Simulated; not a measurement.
# Ba2MgWO6: a trial structure relaxed, part 2 of 4

Aim: relax Ba2MgWO6 from this start, structure reported for this formula (Fm-3m, No. 225), and see where it ends.

DFT PBE, scalar-relativistic, plane waves, PAW. Earlier steps stand in the parts before.

### Step 3. A loose first relaxation

The input, input.yaml:

```yaml
crystal:
  lattice:
    - [0.0, 4.056, 4.056]
    - [4.056, 0.0, 4.056]
    - [4.056, 4.056, 0.0]
  atoms:
    - { symbol: Ba, position: [0.25, 0.25, 0.25] }
    - { symbol: Ba, position: [0.75, 0.75, 0.75] }
    - { symbol: Mg, position: [0.5, 0.5, 0.5] }
    - { symbol: W, position: [0.0, 0.0, 0.0] }
    - { symbol: O, position: [0.77, 0.23, 0.23] }
    - { symbol: O, position: [0.23, 0.77, 0.23] }
    - { symbol: O, position: [0.23, 0.77, 0.77] }
    - { symbol: O, position: [0.77, 0.23, 0.77] }
    - { symbol: O, position: [0.23, 0.23, 0.77] }
    - { symbol: O, position: [0.77, 0.77, 0.23] }
basis:
  ecutwfc: 420
kpoints:
  mp_grid: { grid: [4, 4, 4] }
hamiltonian:
  xc: pbe
scf:
  occupations: { method: gaussian, width: 0.1 }
  lower_state_search: "off"
output:
  forces: true
  stress: true
  eigenvalues: true
relax:
  adjacent_minimum: "off"
  f_tol: 0.04
  max_steps: 70
  cell: { stress_tol: 0.4 }
```

The run is started by

```bash
$ dft run input.yaml --threads 1 --pin off --max-ram 2560MiB --backend cpu --events-out ev --progress --plain --runs-dir out
```

The program printed:

```text
Warning: RAYON_NUM_THREADS=1 ignored (pool sized by the plan → 1); use --threads N
Engine: dft, aarch64-unknown-linux-gnu
Pseudopotentials: kind: paw
Pseudopotential: Ba, paw, valence charge 10, recommended cutoff 420 eV (normal), Ba.paw
Pseudopotential: Mg, paw, valence charge 10, recommended cutoff 420 eV (normal), Mg.paw
Pseudopotential: W, paw, valence charge 14, recommended cutoff 420 eV (normal), W.paw
Pseudopotential: O, paw, valence charge 6, recommended cutoff 420 eV (normal), O.paw
Functional definition: PBE
  parameter kappa = 0.804
  parameter beta = 0.06672455060314922
  exchange = pbe_x(kappa = kappa, mu = beta*pi^2/3)
  correlation = pbe_c(beta = beta)
Crystal: 10 atoms, lattice volume = 133.452 Å³
Basis set: ecut = 420 eV, 2637 PW (Γ), exchange–correlation on 80×80×80 points (8 copies of the dense FFT grid, shifted against one another)
Bands: 50, of which v1, the nominal top of the filled ones, is band 40 counted from 1 (39 counted from 0)
Symmetry: 48 space group operations
Space group: Fm-3m (ITA 225), of the structure as read, at distance tolerance 5.1e-5 Å
k-points: 8 of 64
Non-local potential: Ba, projectors of the file, l = 0: 3, l = 1: 2, l = 2: 2, l = 3: 2
Non-local potential: Mg, projectors of the file, l = 0: 3, l = 1: 2, l = 2: 1
Non-local potential: W, projectors of the file, l = 0: 3, l = 1: 2, l = 2: 2, l = 3: 1
Non-local potential: O, projectors of the file, l = 0: 2, l = 1: 2, l = 2: 1
PAW form: soft (Blöchl's): semilocal exchange-correlation on the pseudo side does not see the compensation charge
PAW one-centre angular grid: Ba, 194 points (default); XC on 64 Gauss nodes
PAW one-centre angular grid: Mg, 110 points (default); XC on 64 Gauss nodes
PAW one-centre angular grid: W, 590 points (default); XC on 64 Gauss nodes
PAW one-centre angular grid: O, 110 points (default); XC on 64 Gauss nodes
Initial density: superposition of atomic densities (neutral atoms: chi_scale 0, normalization atom), corrected by the library's trained network
Initial wavefunctions: pseudopotential atomic-orbital guess
Functional: x = pbe(κ = 0.804, μ = 0.2195149727645171), c = pbe(β = 0.06672455060314922)
SCF iter   1: F=—  HF=-27624.257070 eV  |F-HF|=—  |Δ(HF+E_count)|=         —  Δρ=1.13e-3  dr2=1.54e-3  ethr=1.77e-3  ⟨swp⟩=9.2  Hψ=1877  notcnv=0  defer=3
preconditioner: auto → Resta (q_TF=auto, 2.505 Å⁻¹)  ε∞=4.3  [insulator: Δε(μ)=3.411 eV  Ē_g=14.239 eV  σ=0.100 eV  W_gap=1.00  n_scr=26 (ndim 8)  ℏωp=25.7 eV  f_vac=0.000  D(μ)=0.00/eV (n_scr^D=0)  ε∞_Penn≈4.3]
SCF iter   2: F=—  HF=-27624.256991 eV  |F-HF|=—  |Δ(HF+E_count)|=   7.90e-5  Δρ=6.04e-4  dr2=8.31e-4  ethr=1.92e-6  ⟨swp⟩=2.9  Hψ=856  notcnv=0  defer=3
SCF iter   3: F=—  HF=-27624.257186 eV  |F-HF|=—  |Δ(HF+E_count)|=   1.95e-4  Δρ=4.34e-4  dr2=1.52e-4  ethr=1.04e-6  ⟨swp⟩=2.0  Hψ=594  notcnv=0  defer=3
SCF iter   4: F=—  HF=-27624.257154 eV  |F-HF|=—  |Δ(HF+E_count)|=   3.16e-5  Δρ=9.56e-5  dr2=1.84e-5  ethr=1.90e-7  ⟨swp⟩=2.0  Hψ=633  notcnv=0  defer=3
SCF iter   5: F=—  HF=-27624.257177 eV  |F-HF|=—  |Δ(HF+E_count)|=   2.25e-5  Δρ=4.96e-5  dr2=5.42e-6  ethr=2.30e-8  ⟨swp⟩=2.0  Hψ=610  notcnv=0  defer=3
SCF iter   6: F=—  HF=-27624.257177 eV  |F-HF|=—  |Δ(HF+E_count)|=   2.26e-7  Δρ=1.76e-5  dr2=8.45e-7  ethr=6.78e-9  ⟨swp⟩=2.2  Hψ=548  notcnv=0  defer=3
SCF iter   7: F=-27624.257177 eV  HF=-27624.257177 eV  |F-HF|=1.69e-8  |Δ(HF+E_count)|=   4.25e-8  Δρ=4.00e-6  dr2=3.06e-8  ethr=1.25e-10  ⟨swp⟩=10.4  Hψ=2083  notcnv=0
SCF 1 converged in 7 iterations: F = -27624.257177 eV  dr2 = 3.06e-8
relax step   1: F+E_penalty+E_count = -27624.25717698 eV  Δ(F+E_penalty+E_count) = +0.000e0 eV  max|allowed force component| = 3.115e0 eV/Å  Δτ_max = 0.0000 Å  P = +12.039 GPa  Ω = 133.452 Å³  (7 SCF iters, dr2 threshold 1.00e-7 eV, accepted)
Crystal: 10 atoms, lattice volume = 138.581 Å³
Basis set: ecut = 420 eV, 2733 PW (Γ), exchange–correlation on 80×80×80 points (8 copies of the dense FFT grid, shifted against one another)
Initial density: handed on by an earlier stage of this run
Initial wavefunctions: those handed on with the density
iter 1 solved again at ethr=1.25e-4 eV; its pass at ethr=3.10e-3 eV (dr2=1.00e-1 eV) is discarded
SCF iter   1: F=—  HF=-27624.929246 eV  |F-HF|=—  |Δ(HF+E_count)|=         —  Δρ=1.03e-2  dr2=1.01e-1  ethr=1.25e-4  ⟨swp⟩=1.6  Hψ=2201  notcnv=0
preconditioner: auto → Resta (q_TF=auto, 2.490 Å⁻¹)  ε∞=4.3  [insulator: Δε(μ)=2.859 eV  Ē_g=13.827 eV  σ=0.100 eV  W_gap=1.00  n_scr=26 (ndim 8)  ℏωp=25.2 eV  f_vac=0.000  D(μ)=0.00/eV (n_scr^D=0)  ε∞_Penn≈4.3]
SCF iter   2: F=—  HF=-27624.906093 eV  |F-HF|=—  |Δ(HF+E_count)|=   2.32e-2  Δρ=3.26e-3  dr2=7.89e-3  ethr=1.25e-4  ⟨swp⟩=2.0  Hψ=673  notcnv=0
SCF iter   3: F=—  HF=-27624.905633 eV  |F-HF|=—  |Δ(HF+E_count)|=   4.61e-4  Δρ=1.04e-3  dr2=6.01e-4  ethr=9.86e-6  ⟨swp⟩=2.0  Hψ=642  notcnv=0
SCF iter   4: F=—  HF=-27624.905860 eV  |F-HF|=—  |Δ(HF+E_count)|=   2.27e-4  Δρ=1.15e-4  dr2=1.19e-5  ethr=7.51e-7  ⟨swp⟩=2.9  Hψ=748  notcnv=0
iter 5 did not close the SCF: its close was put off for the readings that it lacked (scf_convergence_deferred on its scf_iter line)
SCF iter   5: F=-27624.905873 eV  HF=-27624.905872 eV  |F-HF|=3.47e-7  |Δ(HF+E_count)|=   1.28e-5  Δρ=1.55e-5  dr2=3.33e-7  ethr=1.49e-8  ⟨swp⟩=2.1  Hψ=699  notcnv=0
SCF iter   6: F=-27624.905873 eV  HF=-27624.905873 eV  |F-HF|=1.70e-8  |Δ(HF+E_count)|=   4.58e-7  Δρ=3.87e-6  dr2=1.28e-8  ethr=4.16e-10  ⟨swp⟩=7.8  Hψ=1979  notcnv=0
SCF 2 converged in 6 iterations: F = -27624.905873 eV  dr2 = 1.28e-8
relax step   2: F+E_penalty+E_count = -27624.90587274 eV  Δ(F+E_penalty+E_count) = -6.487e-1 eV  max|allowed force component| = 1.179e-1 eV/Å  Δτ_max = 0.0557 Å  P = -1.641 GPa  Ω = 138.581 Å³  energy of the carried Pulay correction = -1.630e-2 eV  (6 SCF iters, dr2 threshold 1.00e-6 eV, accepted)
Crystal: 10 atoms, lattice volume = 135.616 Å³
Basis set: ecut = 420 eV, 2685 PW (Γ), exchange–correlation on 80×80×80 points (8 copies of the dense FFT grid, shifted against one another)
iter 1 solved again at ethr=1.81e-5 eV; its pass at ethr=3.10e-3 eV (dr2=1.45e-2 eV) is discarded
SCF iter   1: F=—  HF=-27624.930589 eV  |F-HF|=—  |Δ(HF+E_count)|=         —  Δρ=2.32e-3  dr2=1.45e-2  ethr=1.81e-5  ⟨swp⟩=1.6  Hψ=1958  notcnv=0
preconditioner: auto → Resta (q_TF=auto, 2.499 Å⁻¹)  ε∞=4.3  [insulator: Δε(μ)=2.950 eV  Ē_g=13.972 eV  σ=0.100 eV  W_gap=1.00  n_scr=26 (ndim 8)  ℏωp=25.5 eV  f_vac=0.000  D(μ)=0.00/eV (n_scr^D=0)  ε∞_Penn≈4.3]
SCF iter   2: F=—  HF=-27624.928312 eV  |F-HF|=—  |Δ(HF+E_count)|=   2.28e-3  Δρ=1.17e-3  dr2=3.96e-3  ethr=1.81e-5  ⟨swp⟩=2.0  Hψ=434  notcnv=0
SCF iter   3: F=—  HF=-27624.927543 eV  |F-HF|=—  |Δ(HF+E_count)|=   7.69e-4  Δρ=1.64e-4  dr2=2.40e-5  ethr=4.95e-6  ⟨swp⟩=2.0  Hψ=612  notcnv=0
SCF iter   4: F=—  HF=-27624.927570 eV  |F-HF|=—  |Δ(HF+E_count)|=   2.67e-5  Δρ=5.37e-5  dr2=2.95e-6  ethr=3.00e-8  ⟨swp⟩=2.0  Hψ=719  notcnv=0
iter 5 did not close the SCF: its close was put off for the readings that it lacked (scf_convergence_deferred on its scf_iter line)
SCF iter   5: F=-27624.927570 eV  HF=-27624.927570 eV  |F-HF|=4.81e-8  |Δ(HF+E_count)|=   9.54e-7  Δρ=1.44e-5  dr2=2.19e-7  ethr=3.69e-9  ⟨swp⟩=2.0  Hψ=692  notcnv=0
SCF iter   6: F=-27624.927571 eV  HF=-27624.927571 eV  |F-HF|=1.44e-9  |Δ(HF+E_count)|=   2.09e-8  Δρ=2.88e-6  dr2=1.15e-8  ethr=2.74e-10  ⟨swp⟩=7.2  Hψ=1851  notcnv=0
the search or the solves at the SCF's close seem to have found levels that the self-consistency loop had missed (the run counts 1). By its estimate they hold under 1e-12 electrons; where the run keeps them, the occupations were computed again with them
SCF 3 converged in 6 iterations: F = -27624.927571 eV  dr2 = 1.15e-8
relax step   3: F+E_penalty+E_count = -27624.92757052 eV  Δ(F+E_penalty+E_count) = -2.170e-2 eV  max|allowed force component| = 5.972e-2 eV/Å  Δτ_max = 0.0131 Å  P = +0.615 GPa  Ω = 135.616 Å³  energy of the carried Pulay correction = -6.952e-3 eV  (6 SCF iters, dr2 threshold 1.00e-6 eV, accepted)
Crystal: 10 atoms, lattice volume = 136.447 Å³
iter 1 solved again at ethr=1.47e-6 eV; its pass at ethr=3.10e-3 eV (dr2=1.17e-3 eV) is discarded
SCF iter   1: F=—  HF=-27624.927399 eV  |F-HF|=—  |Δ(HF+E_count)|=         —  Δρ=6.60e-4  dr2=1.22e-3  ethr=1.47e-6  ⟨swp⟩=2.0  Hψ=1782  notcnv=0
preconditioner: auto → Resta (q_TF=auto, 2.496 Å⁻¹)  ε∞=4.3  [insulator: Δε(μ)=2.891 eV  Ē_g=13.933 eV  σ=0.100 eV  W_gap=1.00  n_scr=26 (ndim 8)  ℏωp=25.4 eV  f_vac=0.000  D(μ)=0.00/eV (n_scr^D=0)  ε∞_Penn≈4.3]
SCF iter   2: F=—  HF=-27624.927210 eV  |F-HF|=—  |Δ(HF+E_count)|=   1.89e-4  Δρ=3.38e-4  dr2=3.35e-4  ethr=1.47e-6  ⟨swp⟩=1.9  Hψ=433  notcnv=0
SCF iter   3: F=—  HF=-27624.927157 eV  |F-HF|=—  |Δ(HF+E_count)|=   5.27e-5  Δρ=4.67e-5  dr2=2.16e-6  ethr=4.19e-7  ⟨swp⟩=2.0  Hψ=611  notcnv=0
iter 4 did not close the SCF: its close was put off for the readings that it lacked (scf_convergence_deferred on its scf_iter line)
SCF iter   4: F=-27624.927157 eV  HF=-27624.927157 eV  |F-HF|=2.80e-8  |Δ(HF+E_count)|=   2.82e-7  Δρ=1.53e-5  dr2=2.34e-7  ethr=2.70e-9  ⟨swp⟩=2.0  Hψ=720  notcnv=0
iter 5 did not close the SCF: its close was put off for the readings that it lacked (scf_convergence_deferred on its scf_iter line)
SCF iter   5: F=-27624.927157 eV  HF=-27624.927157 eV  |F-HF|=3.56e-9  |Δ(HF+E_count)|=   7.92e-8  Δρ=4.17e-6  dr2=1.84e-8  ethr=2.92e-10  ⟨swp⟩=2.0  Hψ=686  notcnv=0
SCF iter   6: F=-27624.927157 eV  HF=-27624.927157 eV  |F-HF|=1.02e-10  |Δ(HF+E_count)|=   1.53e-9  Δρ=8.33e-7  dr2=9.28e-10  ethr=2.30e-11  ⟨swp⟩=5.5  Hψ=1529  notcnv=0
SCF 4 converged in 6 iterations: F = -27624.927157 eV  dr2 = 9.28e-10
relax step   4: F+E_penalty+E_count = -27624.92715740 eV  Δ(F+E_penalty+E_count) = +4.131e-4 eV  max|allowed force component| = 1.114e-4 eV/Å  Δτ_max = 0.0039 Å  P = -0.025 GPa  Ω = 136.447 Å³  energy of the carried Pulay correction = -9.594e-3 eV  (6 SCF iters, dr2 threshold 9.47e-7 eV, accepted)
Initial wavefunctions: pseudopotential atomic-orbital guess (no wavefunctions were taken with the density)
iter 1 solved again at ethr=4.31e-7 eV; its pass at ethr=3.10e-3 eV (dr2=3.45e-4 eV) is discarded
SCF iter   1: F=—  HF=-27624.935733 eV  |F-HF|=—  |Δ(HF+E_count)|=         —  Δρ=2.07e-4  dr2=5.39e-6  ethr=4.31e-7  ⟨swp⟩=3.0  Hψ=3013  notcnv=0
preconditioner: auto → Resta (q_TF=auto, 2.496 Å⁻¹)  ε∞=4.3  [insulator: Δε(μ)=2.905 eV  Ē_g=13.936 eV  σ=0.100 eV  W_gap=1.00  n_scr=26 (ndim 8)  ℏωp=25.4 eV  f_vac=0.000  D(μ)=0.00/eV (n_scr^D=0)  ε∞_Penn≈4.3]
SCF iter   2: F=—  HF=-27624.935949 eV  |F-HF|=—  |Δ(HF+E_count)|=   2.16e-4  Δρ=1.01e-4  dr2=1.05e-6  ethr=6.74e-9  ⟨swp⟩=2.2  Hψ=722  notcnv=0
SCF iter   3: F=—  HF=-27624.936015 eV  |F-HF|=—  |Δ(HF+E_count)|=   6.65e-5  Δρ=2.18e-5  dr2=6.17e-8  ethr=1.31e-9  ⟨swp⟩=2.0  Hψ=632  notcnv=0
iter 4 did not close the SCF: its close was put off for the readings that it lacked (scf_convergence_deferred on its scf_iter line)
SCF iter   4: F=-27624.936018 eV  HF=-27624.936018 eV  |F-HF|=5.22e-9  |Δ(HF+E_count)|=   2.72e-6  Δρ=1.01e-6  dr2=5.37e-10  ethr=7.72e-11  ⟨swp⟩=2.0  Hψ=680  notcnv=0
iter 5 did not close the SCF: its close was put off for the readings that it lacked (scf_convergence_deferred on its scf_iter line)
SCF iter   5: F=-27624.936018 eV  HF=-27624.936018 eV  |F-HF|=3.31e-10  |Δ(HF+E_count)|=   5.08e-9  Δρ=2.94e-7  dr2=8.49e-11  ethr=1.00e-12  ⟨swp⟩=2.6  Hψ=680  notcnv=0
SCF iter   6: F=-27624.936018 eV  HF=-27624.936018 eV  |F-HF|=0.00e0  |Δ(HF+E_count)|=  3.67e-10  Δρ=5.50e-8  dr2=4.13e-12  ethr=1.00e-12  ⟨swp⟩=5.0  Hψ=1327  notcnv=0
SCF 5 converged in 6 iterations: F = -27624.936018 eV  dr2 = 4.13e-12
relax step   5: F+E_penalty+E_count = -27624.93601815 eV  Δ(F+E_penalty+E_count) = -8.861e-3 eV  max|allowed force component| = 4.848e-4 eV/Å  Δτ_max = 0.0000 Å  P = +0.106 GPa  Ω = 136.447 Å³  stress off target by 1.06e-1 GPa  SCF on the basis re-selected at this cell (its energy is not comparable with the rows above)  (6 SCF iters)
basis re-selected at this cell: Δ(F+E_penalty+E_count) = -8.861e-3 eV, ΔP = +0.131 GPa vs the last step (what re-selecting the basis moved, of the pressure what is left beyond the Pulay correction that the steps carried, after the strain that the cell walked since its last selection, with what the two solves' SCF thresholds leave and, on support functions, any second-order correction that the steps lacked; it is no measure of the basis error at this ecutwfc). This SCF's stress stands 1.06e-1 GPa from its target on what of the cell is left free (relax.cell.stress_tol is 4.00e-1 GPa) and its largest allowed force component is 4.85e-4 eV/Å (relax.f_tol is 4.00e-2 eV/Å): within both
SCF converged after 6 iterations
Free energy (F): -27624.936018 eV
Harris-Foulkes:  -27624.936018 eV  (|F-HF|=0.00e0)
Internal energy: -27624.936018 eV  (E = F + TS)
E sigma→0 (E₀):  -27624.936018 eV
Fermi energy:    11.024711 eV
--- Per-component energies (eV) ---
  E_band       = -491.962731
  E_kinetic    = 1918.076848
  E_local      = -5080.823800  (includes V_loc(G=0)·N_el)
  E_nonlocal   = 492.986721
  E_hartree    = 1866.720753
  E_xc         = -1080.510434
  E_vxc        = -1119.760382  (∫ρ·V_xc dr)
  E_paw        = -20252.799017  (= ΣΔE_a)
  E_vpaw       = -435.898208  (= ΣTr[D̂ρ^β])
  E_aug_tail   = 0.014490  (compensation charges beyond the density's cutoff)
  E_ewald      = -5488.601579
  E_smearing   = -0.000000  (= −TS)
  E_closure    = -0.000000  (closes the sum)
  Σ components = -27624.936018   (vs F -27624.936018, Δ=0.00e0)
--- Forces (eV/Å), atoms counted from 1 ---
  atom   1  Ba    -0.00000000    -0.00000000     0.00000000
  atom   2  Ba     0.00000000     0.00000000    -0.00000000
  atom   3  Mg     0.00000000    -0.00000000     0.00000000
  atom   4  W     -0.00000000    -0.00000000    -0.00000000
  atom   5  O     -0.00048475    -0.00000000     0.00000000
  atom   6  O      0.00000000    -0.00048475     0.00000000
  atom   7  O      0.00048475    -0.00000000    -0.00000000
  atom   8  O     -0.00000000     0.00048475    -0.00000000
  atom   9  O      0.00000000     0.00000000    -0.00048475
  atom  10  O      0.00000000    -0.00000000     0.00048475
  max |Σ_I F_I| component: 1.76e-17 eV/Å
--- Stress (GPa, compression-positive) ---
        0.106122      -0.000000      -0.000000
       -0.000000       0.106122       0.000000
       -0.000000      -0.000000       0.106122
  P = ⅓ Tr σ = 0.1061 GPa (1.061 kbar)
--- Band table (eV; the first three rows and the last of 8) ---
  k-point 0: bands = ["-64.7355", "-63.3700", "-30.1283", "-30.1283", "-30.1283", "-28.9561", "-28.9561", "-28.9561", "-15.3454", "-15.1481", "-7.5223", "-6.8108", "-6.8108", "-6.3434", "-6.3434", "-6.3434", "-1.1056", "-1.1056", "-1.1056", "-0.5086", "-0.5086", "-0.5086", "4.4972", "5.7308", "5.7308", "6.4884", "6.4884", "6.4884", "7.1781", "7.1781", "7.1781", "8.4899", "8.4899", "8.4899", "9.2635", "9.2635", "9.2635", "9.5722", "9.5722", "9.5722", "12.7616", "12.7616", "12.7616", "14.5984", "14.5984", "15.9320", "16.0448", "16.0448", "16.0448", "17.8308"]
  k-point 1: bands = ["-64.7355", "-63.3700", "-30.1283", "-30.1283", "-30.1283", "-28.9563", "-28.9561", "-28.9561", "-15.3093", "-15.1712", "-7.5291", "-6.8747", "-6.8747", "-6.5427", "-6.2990", "-6.2990", "-0.9467", "-0.9467", "-0.7149", "-0.5151", "-0.5151", "-0.3222", "4.8708", "5.5008", "5.5008", "6.0530", "6.3483", "6.3483", "6.7066", "7.5143", "7.5143", "8.1858", "8.1858", "8.4816", "8.6142", "9.1111", "9.1111", "9.3379", "9.3379", "9.4209", "12.8788", "12.9503", "12.9503", "15.3416", "15.3416", "16.5421", "16.5421", "16.5493", "16.7747", "17.9828"]
  k-point 2: bands = ["-64.7355", "-63.3700", "-30.1283", "-30.1283", "-30.1283", "-28.9564", "-28.9561", "-28.9561", "-15.2358", "-15.2315", "-7.5227", "-6.9292", "-6.9292", "-6.7423", "-6.2638", "-6.2638", "-0.7033", "-0.7033", "-0.6011", "-0.6011", "-0.2187", "-0.1987", "5.1563", "5.3109", "5.3109", "6.0619", "6.0769", "6.1919", "6.1919", "7.5609", "7.8133", "7.8133", "7.9831", "7.9831", "8.8202", "9.0115", "9.0115", "9.0446", "9.0446", "9.1880", "12.9941", "13.0717", "13.0717", "16.6529", "16.6529", "16.7605", "16.7605", "17.1048", "17.3042", "17.6427"]
  k-point 7: bands = ["-64.7355", "-63.3700", "-30.1283", "-30.1283", "-30.1283", "-28.9563", "-28.9563", "-28.9562", "-15.2285", "-15.2285", "-7.5606", "-7.1978", "-6.8627", "-6.3930", "-6.3930", "-6.3924", "-0.4804", "-0.4804", "-0.4246", "-0.3991", "-0.3226", "-0.2768", "4.6053", "5.3327", "5.6069", "5.6069", "6.0024", "6.0906", "7.1499", "7.1499", "7.3576", "8.1798", "8.1798", "8.2772", "8.2772", "8.4105", "8.4745", "8.6741", "9.1860", "9.1860", "13.0113", "13.0113", "13.5642", "16.3139", "16.9529", "16.9529", "17.3858", "17.8656", "17.8656", "17.8951"]
--- Relaxed structure (4 steps of the walk, 4 accepted, 1 SCFs on fresh bases) ---
  F+E_penalty+E_count = -27624.93601815 eV   max|allowed force component| = 4.848e-4 eV/Å   (the final SCF, on the basis selected at the relaxed cell)
  cell:  # Å, volume = 136.4474 Å³
    - [-1.7833802115134566e-34, 4.0861263077086525, 4.0861263077086525]
    - [4.0861263077086525, -1.1464587074015077e-33, 4.0861263077086525]
    - [4.0861263077086525, 4.0861263077086525, -1.7324264911845008e-33]
  atoms:
    - { symbol: Ba, position: [0.25, 0.25, 0.25] }
    - { symbol: Ba, position: [0.75, 0.75, 0.75] }
    - { symbol: Mg, position: [0.5, 0.5, 0.5] }
    - { symbol: W, position: [-2.7800055704756324e-19, 3.207698735164186e-19, -2.780005570475673e-19] }
    - { symbol: O, position: [0.761998932180002, 0.23800106781999802, 0.23800106781999797] }
    - { symbol: O, position: [0.23800106781999808, 0.7619989321800019, 0.23800106781999808] }
    - { symbol: O, position: [0.23800106781999797, 0.761998932180002, 0.761998932180002] }
    - { symbol: O, position: [0.761998932180002, 0.23800106781999797, 0.761998932180002] }
    - { symbol: O, position: [0.23800106781999802, 0.23800106781999802, 0.761998932180002] }
    - { symbol: O, position: [0.761998932180002, 0.761998932180002, 0.23800106781999797] }
```

Wall time 27 s (1 thread of Arm Neoverse V1, shared host); peak memory 0.43 GiB.

Step by step:

| step | E - E(step 1) (eV/cell) | largest force component (eV/Å) | pressure (GPa) | volume (Å³) |
| --- | --- | --- | --- | --- |
| 1 | 0.0000 | 3.1152 | 12.04 | 133.45 |
| 2 | -0.6487 | 0.1179 | -1.64 | 138.58 |
| 3 | -0.6704 | 0.0597 | 0.62 | 135.62 |
| 4 | -0.6700 | 0.0001 | -0.03 | 136.45 |
| 5 | -0.6788 | 0.0005 | 0.11 | 136.45 |

Step 1 is the start. Step 5 repeats the geometry before it on a plane-wave basis chosen anew for that cell, so its energy need not be comparable with the rows above.

Lengths and angles in the start's conventional setting:

|  | before | after | change |
| --- | --- | --- | --- |
| a (Å) | 8.112 | 8.172 | +0.7 % |
| b (Å) | 8.112 | 8.172 | +0.7 % |
| c (Å) | 8.112 | 8.172 | +0.7 % |
| volume (Å³/atom) | 13.35 | 13.64 | +2.2 % |
| shortest distance (Å) | 1.866 | 1.945 | +4.2 % |
| space group (0.01 Å) | Fm-3m | Fm-3m | same |

The run keeps the 48 symmetry operations of the start, so it could not have lowered the symmetry.

(Part 2 of 4 ends here.)
